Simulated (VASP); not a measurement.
# LuH2 (Fm-3m) in VASP: single point with PBE

Aim: the single point of LuH2 with PBE.

All numbers are computed with VASP 6.6.1; they aren't measurements. Logs are shortened: lines on timing, memory, paths and dates and some standing lists are left out, and cuts for length are marked.

**1. The structure**

It takes space group Fm-3m (No. 225, cubic). Conventional cell: a = 5.033 Å, b = 5.033 Å, c = 5.033 Å, α = 90.00°, β = 90.00°, γ = 90.00°. Lu (site symmetry m-3m) has 8 H at 2.18 Å as nearest neighbours. Around H (site symmetry -43m) lie 4 Lu at 2.18 Å.

**2. Single point, PBE**

Input file INCAR:

```
SYSTEM = LuH2
PREC = Accurate
ENCUT = 520
EDIFF = 1E-6
ISMEAR = -1
SIGMA = 0.01
LREAL = .False.
LASPH = .True.
NELM = 100
ALGO = Normal
ISIF = 2
LWAVE = .False.
LCHARG = .False.
GGA = PE
NBANDS = 20
```

Input file KPOINTS:

```
regular mesh
0
Gamma
  9 9 9
  0 0 0
```

Input file POSCAR:

```
LuH2
1.0
    0.0000000000      2.5165000000      2.5165000000
    2.5165000000      0.0000000000      2.5165000000
    2.5165000000      2.5165000000      0.0000000000
Lu H
1 2
Direct
    0.0000000000      0.0000000000      0.0000000000
    0.2500000000      0.2500000000      0.2500000000
    0.7500000000      0.7500000000      0.7500000000
```

Potentials or basis: VASP PAW PBE potentials, release 64 (Lu, H).

Command:

```console
$ cat potpaw_PBE.64/Lu/POTCAR potpaw_PBE.64/H/POTCAR > POTCAR
$ mpirun -np 1 vasp_std > vasp.out
```

OUTCAR:

```text
SYSTEM = LuH2
   PREC = Accurate
   ENCUT = 520
   EDIFF = 1E-6
   ISMEAR = -1
   LREAL = .False.
   LASPH = .True.
   NELM = 100
   ISIF = 2
   GGA = PE

 ion  position               nearest neighbor table
   1  0.000  0.000  0.000-   3 2.18   3 2.18   3 2.18   2 2.18   2 2.18   2 2.18   3 2.18   2 2.18

   2  0.250  0.250  0.250-   1 2.18   1 2.18   1 2.18   1 2.18
   3  0.750  0.750  0.750-   1 2.18   1 2.18   1 2.18   1 2.18

  LATTYP: Found a face centered cubic cell.
 ALAT       =     5.0330000000

  Lattice vectors:

 A1 = (   0.0000000000,   2.5165000000,   2.5165000000)
 A2 = (   2.5165000000,   0.0000000000,   2.5165000000)
 A3 = (   2.5165000000,   2.5165000000,   0.0000000000)

Analysis of symmetry for initial positions (statically):
=====================================================================
 Subroutine PRICEL returns:
 Original cell was already a primitive cell.

 Routine SETGRP: Setting up the symmetry group for a
 face centered cubic supercell.

 Subroutine GETGRP returns: Found 48 space group operations
 (whereof 48 operations were pure point group operations)
 out of a pool of 48 trial point group operations.

The static configuration has the point symmetry O_h .

Analysis of symmetry for dynamics (positions and initial velocities):
=====================================================================
 Subroutine PRICEL returns:
 Original cell was already a primitive cell.

 Routine SETGRP: Setting up the symmetry group for a
 face centered cubic supercell.

 Subroutine GETGRP returns: Found 48 space group operations
 (whereof 48 operations were pure point group operations)
 out of a pool of 48 trial point group operations.

The dynamic configuration has the point symmetry O_h .

 Subroutine INISYM returns: Found 48 space group operations
 (whereof 48 operations are pure point group operations),
 and found     1 'primitive' translations

----------------------------------------------------------------------------------------

                                     Primitive cell

  volume of cell :      31.8728

  direct lattice vectors                    reciprocal lattice vectors
     0.000000000  2.516500000  2.516500000    -0.198688655  0.198688655  0.198688655
     2.516500000  0.000000000  2.516500000     0.198688655 -0.198688655  0.198688655
     2.516500000  2.516500000  0.000000000     0.198688655  0.198688655 -0.198688655

  length of vectors
     3.558868430  3.558868430  3.558868430     0.344138845  0.344138845  0.344138845

  position of ions in fractional coordinates (direct lattice)
     0.000000000  0.000000000  0.000000000
     0.250000000  0.250000000  0.250000000
     0.750000000  0.750000000  0.750000000

  ion indices of the primitive-cell ions
   primitive index   ion index
                 1           1
                 2           2
                 3           3

----------------------------------------------------------------------------------------

 KPOINTS: regular mesh

Automatic generation of k-mesh.
 Grid dimensions read from file:
 generate k-points for:    9    9    9

 Generating k-lattice:

  Cartesian coordinates                     Fractional coordinates (reciprocal lattice)
    -0.022076517  0.022076517  0.022076517     0.111111111  0.000000000  0.000000000
     0.022076517 -0.022076517  0.022076517     0.000000000  0.111111111  0.000000000
     0.022076517  0.022076517 -0.022076517     0.000000000  0.000000000  0.111111111

  Length of vectors
     0.038237649  0.038237649  0.038237649

  Shift w.r.t. Gamma in fractional coordinates (k-lattice)
     0.000000000  0.000000000  0.000000000

 Subroutine IBZKPT returns following result:
 ===========================================

 Found     35 irreducible k-points:

 Following reciprocal coordinates:
            Coordinates               Weight
  0.000000  0.000000  0.000000      1.000000
  0.111111  0.000000  0.000000      8.000000
  0.222222  0.000000  0.000000      8.000000
  0.333333  0.000000  0.000000      8.000000
  0.444444  0.000000  0.000000      8.000000
  0.111111  0.111111  0.000000      6.000000
[... 16 lines left out ...]
 -0.333333  0.333333  0.000000     12.000000
  0.444444  0.444444  0.000000      6.000000
 [... further k-points ...]
   k-points           NKPTS =     35   k-points in BZ     NKDIM =     35   number of bands    NBANDS=     20
   number of dos      NEDOS =    301   number of ions     NIONS =      3
   total plane-waves  NPLWV =  21952
   dimension x,y,z NGX =    28 NGY =   28 NGZ =   28
   dimension x,y,z NGXF=    56 NGYF=   56 NGZF=   56
   ions per type =               1   2
   NGX,Y,Z   is equivalent  to a cutoff of  13.08, 13.08, 13.08 a.u.
   NGXF,Y,Z  is equivalent  to a cutoff of  26.16, 26.16, 26.16 a.u.
 SYSTEM =  LuH2
   PREC   = accura    normal or accurate (medium, high low for compatibility)
   ISTART =      0    job   : 0-new  1-cont  2-samecut
   ICHARG =      2    charge: 1-file 2-atom 10-const
   ISPIN  =      1    spin polarized calculation?
   LNONCOLLINEAR =      F non collinear calculations
   LSORBIT =      F    spin-orbit coupling
   LASPH  =      T    aspherical Exc in radial PAW
   ENCUT  =  520.0 eV  38.22 Ry    6.18 a.u.   6.62  6.62  6.62*2*pi/ulx,y,z
   NELM   =    100;   NELMIN=  2; NELMDL= -5     # of ELM steps
   EDIFF  = 0.1E-05   stopping-criterion for ELM
   LREAL  =      F    real-space projection
   EDIFFG = 0.1E-04   stopping-criterion for IOM
   NSW    =      0    number of steps for IOM
   IBRION =     -1    ionic relax: 0-MD 1-quasi-New 2-CG
   NFREE  =      0    steps in history (QN), initial steepest desc. (CG)
   ISIF   =      2    stress and relaxation
   ISYM   =      2    0-nonsym 1-usesym 2-fastsym
   POTIM  = 0.5000    time-step for ionic-motion
   TEBEG  =    0.0;   TEEND  =   0.0 temperature during run
   PSTRESS=    0.0 pullay stress
   NELECT =      27.0000    total number of electrons
   NUPDOWN=      -1.0000    fix difference up-down
   EMIN   =  10.00;   EMAX   =-10.00  energy-range for DOS
   EFERMI =   0.00;   METHOD = LEGACY
   ISMEAR =    -1;   SIGMA  =   0.01  broadening in eV -4-tet -1-fermi 0-gaus
   EFERMI_NEDOS =   21; number of points for ismear=-14 and -15
   IALGO  =     38    algorithm
   IMIX   =      4    mixing-type and parameters
     AMIX     =   0.40;   BMIX     =  1.00
     AMIX_MAG =   1.60;   BMIX_MAG =  1.00
  volume/ion in A,a.u.               =      10.62        71.70
  Fermi-wavevector in a.u.,A,eV,Ry     =   1.549016  2.927215 32.646494  2.399450
  Thomas-Fermi vector in A             =   2.653883
   LORBIT       =      0    0 simple, 1 ext, 2 COOP (PROOUT), +10 PAW based schemes
   GGA     = PE    functional components
   LHFCALC =     F    Hartree Fock is set to
   AEXX    =    0.0000 exact exchange contribution
   IVDW    =     0    specifies the selected vdW correction
   LEPSILON=     F    determine dielectric tensor
   LRPA    =     F    only Hartree local field effects (RPA)
 non-spin polarized calculation
  energy-cutoff  :      520.00
  volume of cell :       31.87
 maximum number of plane-waves:       881
   NGX = 13   NGY = 13   NGZ = 13

 number of electron      27.0000002 magnetization

 Free energy of the ion-electron system (eV)
  ---------------------------------------------------
  ext. energy  EPLUGINS =         0.00000000
  ---------------------------------------------------
  free energy    TOTEN  =       -13.24952136 eV

  energy without entropy =      -13.24910795  energy(sigma->0) =      -13.24931465

 E-fermi :   2.6882     XC(G=0): -11.0377

 val. band max:        2.6803337211   @ k =  -0.3333   0.2222   0.0000
 cond. band min:       2.7683611461   @ k =  -0.4444   0.2222   0.1111
 fundamental gap:      0.0880274250
 Fermi energy:         2.6881890020

 k-point     1 :       0.0000    0.0000    0.0000
  band No.  band energies     occupation
      1     -53.5066      2.00000
      2     -24.0215      2.00000
      3     -24.0215      2.00000
      4     -24.0215      2.00000
      5      -6.6263      2.00000
      6      -2.5757      2.00000
[... 12 lines left out ...]
     19      12.5686      0.00000
     20      15.0447      0.00000

 k-point     2 :       0.1111    0.0000    0.0000
  band No.  band energies     occupation
      1     -53.5041      2.00000
      2     -24.0751      2.00000
      3     -24.0281      2.00000
      4     -24.0281      2.00000
      5      -6.3439      2.00000
      6      -2.5776      2.00000
[... 12 lines left out ...]
     19      11.5416      0.00000
     20      15.7121      0.00000

 k-point     3 :       0.2222    0.0000    0.0000
  band No.  band energies     occupation
      1     -53.4978      2.00000
      2     -24.2076      2.00000
      3     -24.0446      2.00000
      4     -24.0446      2.00000
      5      -5.5872      2.00000
      6      -2.5814      2.00000
[... 12 lines left out ...]
     19      10.6767      0.00000
     20      14.0477      0.00000

 k-point     4 :       0.3333    0.0000    0.0000
  band No.  band energies     occupation
      1     -53.4905      2.00000
      2     -24.3532      2.00000
      3     -24.0633      2.00000
      4     -24.0633      2.00000
      5      -4.6560      2.00000
      6      -2.5789      2.00000
[... 12 lines left out ...]
     19      11.1943      0.00000
     20      11.8302      0.00000

 k-point     5 :       0.4444    0.0000    0.0000
  band No.  band energies     occupation
      1     -53.4858      2.00000
      2     -24.4456      2.00000
      3     -24.0755      2.00000
      4     -24.0755      2.00000
      5      -4.0466      2.00000
      6      -2.5640      2.00000
[... 12 lines left out ...]
     19       9.3937      0.00000
     20      13.5776      0.00000
[... 353 lines left out ...]
      6      -2.6185      2.00000
[... 12 lines left out ...]
     19      11.6319      0.00000
     20      12.0407      0.00000

 k-point    22 :      -0.4444    0.3333    0.0000
  band No.  band energies     occupation
      1     -53.4791      2.00000
      2     -24.3880      2.00000
      3     -24.2358      2.00000
      4     -24.1401      2.00000
      5      -2.7279      2.00000
      6      -2.5568      2.00000
[... 12 lines left out ...]
     19      11.7566      0.00000
     20      12.1799      0.00000

 k-point    23 :      -0.3333    0.3333    0.0000
  band No.  band energies     occupation
      1     -53.4798      2.00000
      2     -24.3190      2.00000
      3     -24.3110      2.00000
      4     -24.1183      2.00000
      5      -2.8639      2.00000
      6      -2.5498      2.00000
[... 12 lines left out ...]
     19      10.9201      0.00000
     20      12.9693      0.00000

 k-point    24 :       0.4444    0.4444    0.0000
  band No.  band energies     occupation
      1     -53.4789      2.00000
      2     -24.4372      2.00000
      3     -24.1632      2.00000
      4     -24.1632      2.00000
      5      -2.6596      2.00000
      6      -2.6002      2.00000
[... 12 lines left out ...]
     19      10.1476      0.00000
     20      10.1476      0.00000

 [... further k-points ...]
[... 5 lines left out ...]
  --------------------------------------------------------------------------------------
  -------------------------------------------------------------------------------------
  Total       -0.0989173     -0.0989173     -0.0989173     -0.0000000     -0.0000000      0.0000000
  in kB       -4.9723546     -4.9723546     -4.9723546     -0.0000000     -0.0000000      0.0000000
  external PRESSURE =      -4.9723546 kB  Pullay stress =       0.0000000 kB

 VOLUME and BASIS-vectors are now :
 -----------------------------------------------------------------------------
  energy-cutoff  :      520.00
  volume of cell :       31.87
      direct lattice vectors                 reciprocal lattice vectors
     0.000000000  2.516500000  2.516500000    -0.198688655  0.198688655  0.198688655
     2.516500000  0.000000000  2.516500000     0.198688655 -0.198688655  0.198688655
     2.516500000  2.516500000  0.000000000     0.198688655  0.198688655 -0.198688655

 POSITION                                       TOTAL-FORCE (eV/Angst)
 -----------------------------------------------------------------------------------
      0.00000      0.00000      0.00000        -0.000000      0.000000      0.000000
      1.25825      1.25825      1.25825         0.000000     -0.000000      0.000000
      3.77475      3.77475      3.77475         0.000000      0.000000     -0.000000
 -----------------------------------------------------------------------------------
    total drift:                               -0.000000     -0.000000     -0.000000

  FREE ENERGIE OF THE ION-ELECTRON SYSTEM (eV)
  ---------------------------------------------------
  free  energy   TOTEN  =       -13.2495213590 eV

  energy  without entropy=      -13.2491079501  energy(sigma->0) =      -13.24931465
```

Run time: 42 s. Hardware: 1 thread of Intel Xeon Platinum 8375C at 2.90GHz (Ice Lake), shared host; peak memory 0.18 GiB.

Results:

```
Free energy            : -13.2495 eV
Pressure               : -0.5 GPa
Band gap on the k mesh : none (metal or under the smearing width)
```
